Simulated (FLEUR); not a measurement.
# HgSe (F-43m) in FLEUR: further runs

One crystal, HgSe, is run at these levels: LDA exchange alone (X-alpha); tasks: band structure, equation of state.

Program: FLEUR MaX-R8.1 (patched build s14). These are calculated values, not measurements. Logs are shortened: lines on timing, memory, paths and dates and some standing lists are left out, and cuts for length are marked.

**1. The crystal as given**

The structure is cubic, space group F-43m (No. 216). The conventional cell has a = 6.078 Å, b = 6.078 Å, c = 6.078 Å, α = 90.00°, β = 90.00°, γ = 90.00°. Around Hg (site symmetry -43m) lie 4 Se at 2.63 Å. Se (site symmetry -43m) has 4 Hg at 2.63 Å as nearest neighbours.

**2. Band structure, LDA exchange alone (X-alpha)**

inp.xml reads:

```xml
<?xml version="1.0" encoding="UTF-8" standalone="no"?>
<fleurInput fleurInputVersion="0.39">
   <comment>
      HgSe                                                                                                
   </comment>
   <calculationSetup>
      <cutoffs Kmax="3.8" Gmax="11.8" GmaxXC="11.8" numbands="0"/>
      <scfLoop itmax="60" minDistance="0.00001" maxIterBroyd="15" imix="Anderson" alpha="0.05" precondParam="0.0" spinf="2.0"/>
      <coreElectrons ctail="T" frcor="F" kcrel="0" coretail_lmax="0"/>
      <xcFunctional name="x-a" relativisticCorrections="F"/>
      <magnetism jspins="1"/>
      <soc l_soc="F" theta="0.0" phi="0.0" spav="F"/>
      <expertModes spex="0" secvar="F"/>
      <geometryOptimization l_f="F" forcealpha="1.0" forcemix="BFGS" epsdisp="0.00001" epsforce="0.00001"/>
      <ldaU l_linMix="F" mixParam="0.05" spinf="1.0"/>
   </calculationSetup>
   <cell>
      <bzIntegration valenceElectrons="36.0" mode="hist" fermiSmearingEnergy="0.00183747">
         <kPointListSelection listName="default-1"/>
         <!-- k-points included here -->
         <xi:include xmlns:xi="http://www.w3.org/2001/XInclude" href="kpts.xml"> </xi:include>
      </bzIntegration>
[... 30 lines left out ...]
            <valenceConfig>(3d3/2) (3d5/2) (4s1/2) (4p1/2) (4p3/2)</valenceConfig>
            <stateOccupation state="(4p1/2)" spinUp="0.666667" spinDown="0.666667"/>
            <stateOccupation state="(4p3/2)" spinUp="1.333333" spinDown="1.333333"/>
         </electronConfig>
         <energyParameters s="4" p="4" d="4" f="4"/>
         <lo type="SCLO" l="2" n="3" eDeriv="0"/>
         <lo type="SCLO" l="0" n="4" eDeriv="2"/>
         <lo type="SCLO" l="1" n="4" eDeriv="2"/>
         <lo type="SCLO" l="3" n="4" eDeriv="2"/>
      </species>
   </atomSpecies>
   <atomGroups>
      <atomGroup species="Mercury (Hg)">
         <relPos label="                   1">.0000000000 .0000000000 .0000000000</relPos>
         <force calculate="T" relaxXYZ="TTT"/>
      </atomGroup>
      <atomGroup species="Selenium (Se)">
         <relPos label="                   2">-1.000/4.000 -1.000/4.000 -1.000/4.000</relPos>
         <force calculate="T" relaxXYZ="TTT"/>
      </atomGroup>
   </atomGroups>
   <output dos="F" band="F" slice="F">
      <checks vchk="F" cdinf="F"/>
      <bandDOS minEnergy="-.5*Htr" maxEnergy="0.5*Htr" sigma="0.015" storeEVData="T"/>
      <vacuumDOS vacdos="F" integ="F" star="F" nstars="0" locx1="0.0" locy1="0.0" locx2="0.0" locy2="0.0" nstm="0" tworkf="0.0"/>
      <unfoldingBand unfoldBand="F" supercellX="1" supercellY="1" supercellZ="1"/>
      <plotting iplot="0" polar="F">
         <plot TwoD="T" vec1="  1.0  0.0  0.0" vec2="  0.0  1.0  0.0" vec3="  0.0  0.0  1.0" zero="  0.0  0.0  0.0" file="plot"/>
      </plotting>
      <chargeDensitySlicing numkpt="0" minEigenval="0.0" maxEigenval="0.0" nnne="0" pallst="F"/>
      <specialOutput eonly="F"/>
      <magneticCircularDichroism mcd="F" energyLo="-10.0" energyUp="0.0"/>
   </output>
  <!-- We include the file relax.xml here to enable relaxations (see documentation) -->
  <xi:include xmlns:xi="http://www.w3.org/2001/XInclude" href="relax.xml"> <xi:fallback/> </xi:include>
</fleurInput>
```

crystal.txt reads:

```
HgSe
&input cartesian=F /
0.0000000000  3.0390000000  3.0390000000
3.0390000000  0.0000000000  3.0390000000
3.0390000000  3.0390000000  0.0000000000
1.8897261246
1.0 1.0 1.0

2
80 0.0000000000  0.0000000000  0.0000000000
34 0.7500000000  0.7500000000  0.7500000000

&kpt div1=8 div2=8 div3=8 gamma=T /
```

inp.xml (bands) reads:

```
<?xml version="1.0" encoding="UTF-8" standalone="no"?>
<fleurInput fleurInputVersion="0.39">
   <comment>
      HgSe                                                                                                
   </comment>
   <calculationSetup>
      <cutoffs Kmax="3.8" Gmax="11.8" GmaxXC="11.8" numbands="0"/>
      <scfLoop itmax="60" minDistance="0.00001" maxIterBroyd="15" imix="Anderson" alpha="0.05" precondParam="0.0" spinf="2.0"/>
      <coreElectrons ctail="T" frcor="F" kcrel="0" coretail_lmax="0"/>
      <xcFunctional name="x-a" relativisticCorrections="F"/>
      <magnetism jspins="1"/>
      <soc l_soc="F" theta="0.0" phi="0.0" spav="F"/>
      <expertModes spex="0" secvar="F"/>
      <geometryOptimization l_f="F" forcealpha="1.0" forcemix="BFGS" epsdisp="0.00001" epsforce="0.00001"/>
      <ldaU l_linMix="F" mixParam="0.05" spinf="1.0"/>
   </calculationSetup>
   <cell>
      <bzIntegration valenceElectrons="36.0" mode="hist" fermiSmearingEnergy="0.00183747">
         <kPointListSelection listName="path-1"/>
         <!-- k-points included here -->
         <xi:include xmlns:xi="http://www.w3.org/2001/XInclude" href="kpts.xml"> </xi:include>
      </bzIntegration>
      <!-- symmetry operations included here -->
[... 29 lines left out ...]
            <valenceConfig>(3d3/2) (3d5/2) (4s1/2) (4p1/2) (4p3/2)</valenceConfig>
            <stateOccupation state="(4p1/2)" spinUp="0.666667" spinDown="0.666667"/>
            <stateOccupation state="(4p3/2)" spinUp="1.333333" spinDown="1.333333"/>
         </electronConfig>
         <energyParameters s="4" p="4" d="4" f="4"/>
         <lo type="SCLO" l="2" n="3" eDeriv="0"/>
         <lo type="SCLO" l="0" n="4" eDeriv="2"/>
         <lo type="SCLO" l="1" n="4" eDeriv="2"/>
         <lo type="SCLO" l="3" n="4" eDeriv="2"/>
      </species>
   </atomSpecies>
   <atomGroups>
      <atomGroup species="Mercury (Hg)">
         <relPos label="                   1">.0000000000 .0000000000 .0000000000</relPos>
         <force calculate="T" relaxXYZ="TTT"/>
      </atomGroup>
      <atomGroup species="Selenium (Se)">
         <relPos label="                   2">-1.000/4.000 -1.000/4.000 -1.000/4.000</relPos>
         <force calculate="T" relaxXYZ="TTT"/>
      </atomGroup>
   </atomGroups>
   <output dos="F" band="T" slice="F">
      <checks vchk="F" cdinf="F"/>
      <bandDOS minEnergy="-.5*Htr" maxEnergy="0.5*Htr" sigma="0.015" storeEVData="T"/>
      <vacuumDOS vacdos="F" integ="F" star="F" nstars="0" locx1="0.0" locy1="0.0" locx2="0.0" locy2="0.0" nstm="0" tworkf="0.0"/>
      <unfoldingBand unfoldBand="F" supercellX="1" supercellY="1" supercellZ="1"/>
      <plotting iplot="0" polar="F">
         <plot TwoD="T" vec1="  1.0  0.0  0.0" vec2="  0.0  1.0  0.0" vec3="  0.0  0.0  1.0" zero="  0.0  0.0  0.0" file="plot"/>
      </plotting>
      <chargeDensitySlicing numkpt="0" minEigenval="0.0" maxEigenval="0.0" nnne="0" pallst="F"/>
      <specialOutput eonly="F"/>
      <magneticCircularDichroism mcd="F" energyLo="-10.0" energyUp="0.0"/>
   </output>
  <!-- We include the file relax.xml here to enable relaxations (see documentation) -->
  <xi:include xmlns:xi="http://www.w3.org/2001/XInclude" href="relax.xml"> <xi:fallback/> </xi:include>
</fleurInput>
```

Potentials or basis: all-electron, FLAPW.

Command:

```sh
$ inpgen -f crystal.txt -profile fastHighL
$ # inp.xml edited to the form shown
$ fleur
$ fleur   # second run, on inp.xml (bands)
```

Output:

```text
Welcome to FLEUR        (www.flapw.de)
      MaX-Release 8.1          (www.max-centre.eu)

 ========== k-point set info ==========
 Selected k-point list: default-1
 k-point list type: mesh
 8 x 8 x 8
 Number of k points: 29

 ------------Calculation Setup---------------------------
 Number of OMP-threads    :            1
 Number of basis functions:          433
 Approximate size of matrices (H+S) per k-point:         0.006 GB
 --------------------------------------------------------
 Iteration:     1   Distance:       8.92678956 me/bohr^3
 Iteration:     2   Distance:       8.20739894 me/bohr^3
 Iteration:     3   Distance:       4.53979624 me/bohr^3
 Iteration:     4   Distance:       1.22178098 me/bohr^3
 Iteration:     5   Distance:       0.92594226 me/bohr^3
 Iteration:     6   Distance:       0.13446493 me/bohr^3
 Iteration:     7   Distance:       0.06818439 me/bohr^3
 Iteration:     8   Distance:       0.04502224 me/bohr^3
 Iteration:     9   Distance:       0.00484890 me/bohr^3
 Iteration:    10   Distance:       0.00423324 me/bohr^3
 Iteration:    11   Distance:       0.00132250 me/bohr^3
 Iteration:    12   Distance:       0.00014946 me/bohr^3
 Iteration:    13   Distance:       0.00012161 me/bohr^3
 Iteration:    14   Distance:       0.00001016 me/bohr^3
 Iteration:    15   Distance:       0.00000095 me/bohr^3

 ********************************************************************
 Run finished successfully
 Stop message:
   all done
 ********************************************************************
```

output (bands):

```text
Welcome to FLEUR        (www.flapw.de)
      MaX-Release 8.1          (www.max-centre.eu)

 ========== k-point set info ==========
 Selected k-point list: path-1
 k-point list type: path
 Number of k points: 60

 ------------Calculation Setup---------------------------
 Number of OMP-threads    :            1
 Number of basis functions:          433
 Approximate size of matrices (H+S) per k-point:         0.006 GB
 --------------------------------------------------------
 Fermi energy correction for metals:
 Fermi energy in bands.* files may not be consistent with last density.
 Please correct it manually (e.g. in band.gnu file).

 Note: Band structure data (together with different weights) is also stored in the banddos.hdf file.
       A convenient way of extracting and plotting the data from that file is by making use of the

 ********************************************************************
 Run finished successfully
 Stop message:
   Charge density postprocessing done.
 ********************************************************************
```

out.xml (last iteration):

```text
<iteration numberForCurrentRun="   15" overallNumber="   15">
         <energyParameters units="Htr">
            <atomicEP atomType="1" spin="1" branch="6s" branchLowest="-3.97" branchHighest="1.63" value="-0.0247538528"/>
            <atomicEP atomType="1" spin="1" branch="6p" branchLowest="-2.04" branchHighest="2.73" value="0.1515181642"/>
            <atomicEP atomType="1" spin="1" branch="5d" branchLowest="-12.40" branchHighest="0.26" value="0.0032018795"/>
            <atomicEP atomType="1" spin="1" branch="5f" branchLowest="-3.15" branchHighest="2.59" value="0.4489912608"/>
            <loAtomicEP atomType="1" spin="1" branch="5s" branchLowest="-27.77" branchHighest="-3.97" value="-3.9735084488"/>
            <loAtomicEP atomType="1" spin="1" branch="5p" branchLowest="-20.73" branchHighest="-2.04" value="-2.0965008498"/>
            <loAtomicEP atomType="1" spin="1" branch="5p" branchLowest="-20.73" branchHighest="-2.04" value="-2.0965008498"/>
            <loAtomicEP atomType="1" spin="1" branch="5d" branchLowest="-12.40" branchHighest="0.26" value="-0.0214152631"/>
            <loAtomicEP atomType="1" spin="1" branch="5f" branchLowest="-3.15" branchHighest="2.59" value="0.4489797105"/>
            <atomicEP atomType="2" spin="1" branch="4s" branchLowest="-7.35" branchHighest="0.32" value="-0.2546918289"/>
            <atomicEP atomType="2" spin="1" branch="4p" branchLowest="-5.15" branchHighest="1.01" value="0.0832411882"/>
            <atomicEP atomType="2" spin="1" branch="4d" branchLowest="-1.50" branchHighest="2.20" value="0.3473996156"/>
            <atomicEP atomType="2" spin="1" branch="4f" branchLowest="-9.99" branchHighest="3.13" value="0.5135956956"/>
            <loAtomicEP atomType="2" spin="1" branch="3d" branchLowest="-9.99" branchHighest="-1.50" value="-1.5050133037"/>
            <loAtomicEP atomType="2" spin="1" branch="4s" branchLowest="-7.35" branchHighest="0.32" value="-0.2546918289"/>
            <loAtomicEP atomType="2" spin="1" branch="4p" branchLowest="-5.15" branchHighest="1.01" value="0.0802312675"/>
            <loAtomicEP atomType="2" spin="1" branch="4f" branchLowest="-9.99" branchHighest="3.13" value="0.5135943265"/>
         </energyParameters>
         <eigenvalues>
            <eigenvaluesAt spin="1" ikpt="1" k_x="0.00000000" k_y="0.00000000" k_z="0.00000000">
                      -3.9734691812       -2.0725765505       -2.0725765505       -2.0725765505       -1.5048730088
                      -1.5048730088       -1.5048730088       -1.5047115009       -1.5047115009       -0.2673353336
                      -0.0291224869       -0.0291224869       -0.0291224869       -0.0001713466       -0.0001713466
                       0.1858660280        0.2320939718        0.2320939718        0.2320939718        0.4250776367
                       0.4250776367        0.4250776367        0.5242736035        0.6449628996        0.6449628996
                       0.6503398055        0.6503398055        0.6503398055
            </eigenvaluesAt>
            <eigenvaluesAt spin="1" ikpt="2" k_x="0.00000000" k_y="0.00000000" k_z="0.12500000">
                      -3.9734685460       -2.0725753041       -2.0725729454       -2.0725729454       -1.5048693817
                      -1.5048659746       -1.5048659746       -1.5047094905       -1.5047094905       -0.2647626214
                      -0.0284534094       -0.0279106999       -0.0279106999       -0.0002678521       -0.0002678521
[... 31 lines left out ...]
         </valenceDensity>
         <coreStates atomType="     1" atomicNumber=" 80" spin="1" kinEnergy="  22407.8296618333" eigValSum=" -12085.7869869649" lostElectrons=" 0.000235">
            <state n="1" l="0" j="0.5" energy="-3049.1529998256" weight="1.0000000000"/>
            <state n="2" l="0" j="0.5" energy="-539.6991216417" weight="1.0000000000"/>
            <state n="2" l="1" j="0.5" energy="-517.8748444210" weight="1.0000000000"/>
            <state n="2" l="1" j="1.5" energy="-446.3609024109" weight="2.0000000000"/>
            <state n="3" l="0" j="0.5" energy="-127.7578813659" weight="1.0000000000"/>
            <state n="3" l="1" j="0.5" energy="-117.9224824842" weight="1.0000000000"/>
[... 8 lines left out ...]
            <state n="4" l="3" j="2.5" energy="-3.2428272730" weight="3.0000000000"/>
            <state n="4" l="3" j="3.5" energy="-3.0886308813" weight="4.0000000000"/>
         </coreStates>
         <coreStates atomType="     2" atomicNumber=" 34" spin="1" kinEnergy="   2274.9470195225" eigValSum="  -1387.4772212232" lostElectrons=" 0.000117">
            <state n="1" l="0" j="0.5" energy="-458.1236024871" weight="1.0000000000"/>
            <state n="2" l="0" j="0.5" energy="-58.4766496358" weight="1.0000000000"/>
            <state n="2" l="1" j="0.5" energy="-52.4622362416" weight="1.0000000000"/>
            <state n="2" l="1" j="1.5" energy="-50.9309833291" weight="2.0000000000"/>
            <state n="3" l="0" j="0.5" energy="-7.3536291504" weight="1.0000000000"/>
            <state n="3" l="1" j="0.5" energy="-5.2975139523" weight="1.0000000000"/>
            <state n="3" l="1" j="1.5" energy="-5.0815062430" weight="2.0000000000"/>
         </coreStates>
         <allElectronCharges>
            <spinDependentCharge spin="1" total="114.0000000" interstitial="4.2543993" mtSpheres="109.7456007"/>
            <totalCharge value="113.9999999997"/>
         </allElectronCharges>
         <totalEnergy                                    value="   -22066.6965676859" units="Htr">
            <sumOfEigenvalues                            value="   -13508.4877061952">
               <coreElectrons value="-13473.2642081881"/>
               <valenceElectrons value="-35.2234980072"/>
            </sumOfEigenvalues>
            <densityCoulombPotentialIntegral value="-38079.7677004015"/>
            <densityEffectivePotentialIntegral value="-38661.2866743949"/>
            <chargeDenXCDenIntegral value="-436.1392307832"/>
            <FockExchangeEnergyValence value="0.0000000000"/>
            <FockExchangeEnergyCore value="0.0000000000"/>
            <atomTypeDependentContributions atomType="1">
               <electronNucleiInteractionDifferentMTs value="24760.4250270496"/>
               <MadelungTerm value="-45.7849466548"/>
            </atomTypeDependentContributions>
            <atomTypeDependentContributions atomType="2">
               <electronNucleiInteractionDifferentMTs value="2921.0260255531"/>
               <MadelungTerm value="-16.2364556442"/>
            </atomTypeDependentContributions>
            <tkbTimesEntropy value="0.0000216487"/>
            <freeEnergy value="-22066.6965893346"/>
            <extrapolationTo0K value="-22066.6965785103"/>
         </totalEnergy>
         <densityConvergence units="me/bohr^3">
            <chargeDensity spin="1" distance="0.0000009525"/>
         </densityConvergence>
      </iteration>
```

Run time: 23 s. Hardware: 1 thread of AMD EPYC 9B45 (Zen 5), shared host; peak memory 0.05 GiB.

What came out:

* Free energy: -600465.4041 eV
* Band gap along the path: none (metal or under the smearing width)
* Valence electrons inside the program's atomic spheres: Hg 17.60; Se 14.15 (radii Hg 2.3, Se 2.3 bohr)

Levels at the corners of the path, in eV from the Fermi level:
| point | band 15 | band 16 | band 17 | band 18 | band 19 | band 20 | band 21 | band 22 |
| --- | --- | --- | --- | --- | --- | --- | --- | --- |
| Γ | -6.37 | -1.31 | -0.05 | -0.05 | -0.05 | 5.20 | 5.20 | 5.20 |
| X | -6.03 | -5.23 | -2.46 | -2.46 | 2.53 | 2.54 | 7.96 | 9.54 |
| W | -5.75 | -5.47 | -2.96 | -2.57 | 3.45 | 4.75 | 5.70 | 6.97 |
| K | -5.86 | -5.43 | -3.09 | -2.02 | 2.65 | 4.14 | 7.46 | 7.94 |
| Γ | -6.37 | -1.31 | -0.05 | -0.05 | -0.05 | 5.20 | 5.20 | 5.20 |
| L | -6.06 | -5.77 | -1.07 | -1.07 | 0.78 | 5.96 | 5.96 | 6.54 |
| U | -5.86 | -5.43 | -3.09 | -2.02 | 2.65 | 4.14 | 7.46 | 7.94 |
| W | -5.75 | -5.47 | -2.96 | -2.57 | 3.45 | 4.75 | 5.70 | 6.97 |
| L | -6.06 | -5.77 | -1.07 | -1.07 | 0.78 | 5.96 | 5.96 | 6.54 |
| K | -5.86 | -5.43 | -3.09 | -2.02 | 2.65 | 4.14 | 7.46 | 7.94 |
| U | -5.86 | -5.43 | -3.09 | -2.02 | 2.65 | 4.14 | 7.46 | 7.94 |
| X | -6.03 | -5.23 | -2.46 | -2.46 | 2.53 | 2.54 | 7.96 | 9.54 |

Core levels (eV from the Fermi level):
```
atom                                                                                                                                                                                                                                     levels
1 Hg  1s1/2 -82978.0, 2s1/2 -14692.3, 2p1/2 -14098.5, 2p3/2 -12152.5, 3s1/2 -3482.8, 3p1/2 -3215.2, 3p3/2 -2784.3, 4s1/2 -762.1, 3d3/2 -2340.4, 3d5/2 -2248.0, 4p1/2 -647.5, 4p3/2 -543.2, 4d3/2 -355.7, 4d5/2 -336.2, 4f5/2 -94.6, 4f7/2 -90.4
2 Se                                                                                                                                      1s1/2 -12472.5, 2s1/2 -1597.6, 2p1/2 -1433.9, 2p3/2 -1392.3, 3s1/2 -206.5, 3p1/2 -150.5, 3p3/2 -144.6
```

Caveat: spin-orbit coupling is left out, which moves the levels of the heavy elements.

**3. Equation of state, LDA exchange alone (X-alpha), 26.38 Å³/atom (volume scaled by 0.94)**

Changes to inp.xml since step 2:

```diff
@@ -24,3 +24,3 @@
       <xi:include xmlns:xi="http://www.w3.org/2001/XInclude" href="sym.xml"> </xi:include>
-      <bulkLattice scale="1.0">
+      <bulkLattice scale="0.9795861087">
          <bravaisMatrix>
@@ -34,3 +34,3 @@
       <species name="Mercury (Hg)" element="Hg" atomicNumber="80">
-         <mtSphere radius="2.3" gridPoints="761" logIncrement="0.017"/>
+         <mtSphere radius="2.23" gridPoints="761" logIncrement="0.017"/>
          <atomicCutoffs lmax="9" lnonsphr="7"/>
@@ -48,3 +48,3 @@
       <species name="Selenium (Se)" element="Se" atomicNumber="34">
-         <mtSphere radius="2.3" gridPoints="761" logIncrement="0.016"/>
+         <mtSphere radius="2.23" gridPoints="761" logIncrement="0.016"/>
          <atomicCutoffs lmax="9" lnonsphr="7"/>
```

Potentials or basis: all-electron, FLAPW.

Command:

```sh
$ inpgen -f crystal.txt -profile fastHighL
$ # inp.xml edited to the form shown
$ fleur
```

Run time: 16 s. Hardware: 1 thread of AMD EPYC 9B45 (Zen 5), shared host; peak memory 0.09 GiB.

It converged, with:

* Free energy: -600465.2189 eV
* Band gap on the k mesh: none (metal or under the smearing width)
* Valence electrons inside the program's atomic spheres: Hg 17.38; Se 13.98 (radii Hg 2.23, Se 2.23 bohr)

**4. Equation of state, LDA exchange alone (X-alpha), 26.94 Å³/atom (volume scaled by 0.96)**

Changes to inp.xml since step 3:

```diff
@@ -24,3 +24,3 @@
       <xi:include xmlns:xi="http://www.w3.org/2001/XInclude" href="sym.xml"> </xi:include>
-      <bulkLattice scale="0.9795861087">
+      <bulkLattice scale="0.9864848297">
          <bravaisMatrix>
```

Command:

```sh
$ inpgen -f crystal.txt -profile fastHighL
$ # inp.xml edited to the form shown
$ fleur
```

Wall time 18 s (1 thread of AMD EPYC 9B45 (Zen 5), shared host); peak memory 0.09 GiB.

It converged, with:

| Property | Result |
| --- | --- |
| Free energy | -600465.2635 eV |
| Band gap on the k mesh | none (metal or under the smearing width) |
| Valence electrons inside the program's atomic spheres | Hg 17.37; Se 13.97 (radii Hg 2.23, Se 2.23 bohr) |

[end of part 1 of 2]
